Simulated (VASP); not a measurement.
The system is Ag3Au.

```
Ag Au
1.0
     4.11109    0.00000    0.00000
     0.00000    4.11109    0.00000
     0.00000    0.00000    4.11109
Ag Au
3 1
Cartesian
  2.0555 0.0000 2.0555
  0.0000 2.0555 2.0555
  2.0555 2.0555 0.0000
  0.0000 0.0000 0.0000
```

The cell comes from a database or a generator and needn't be the stable form of this composition.

- Program: VASP 6.6.1
- Task: relaxation of cell and atoms
- Functional: PBE
- Potentials or basis: VASP PAW PBE potentials, release 64 (Ag, Au)
- Cutoff: 600 eV
- k mesh: 10 × 10 × 10
- Occupations: gaussian, width 0.1 eV
- Spin: no spin polarisation

At the start: pressure 2.7 GPa; volume 17.37 Å³/atom.

Where does the relaxation end?

Over 6 steps the energy falls by 3.6 meV/atom and the volume is 17.80 Å³/atom (+2.5 %); space group Pm-3m (No. 221, to 0.05 Å).

Step by step:
```tsv
step	energy change (eV)	largest force (eV/Å)	pressure (GPa)	volume (Å³)
1	0.0000	0.0000	2.71	69.48
2	-0.0073	0.0000	-1.73	72.47
3	-0.0142	0.0000	0.11	71.21
4	-0.0142	0.0000	-0.11	71.29
5	-0.0142	0.0000	-0.06	71.25
6	-0.0142	0.0000	0.02	71.18
```

Final structure:
```cif
data_structure
_symmetry_space_group_name_H-M 'P 1'
_symmetry_Int_Tables_number 1
_cell_length_a 4.1444
_cell_length_b 4.1444
_cell_length_c 4.1444
_cell_angle_alpha 90.000
_cell_angle_beta 90.000
_cell_angle_gamma 90.000
_cell_volume 71.18
loop_
_atom_site_label
_atom_site_type_symbol
_atom_site_fract_x
_atom_site_fract_y
_atom_site_fract_z
_atom_site_occupancy
Ag1 Ag 0.50000 0.00000 0.50000 1
Ag2 Ag 0.00000 0.50000 0.50000 1
Ag3 Ag 0.50000 0.50000 0.00000 1
Au1 Au 0.00000 0.00000 0.00000 1
```

Time and hardware: the PBE cell relaxation behind this (4 atoms in its input) took 2.4 min of wall time on one MPI rank of Intel Xeon 6975P-C (Granite Rapids). The command was `mpirun -np 1 vasp_std > vasp.out`. The host was shared with other jobs, which can slow a run.
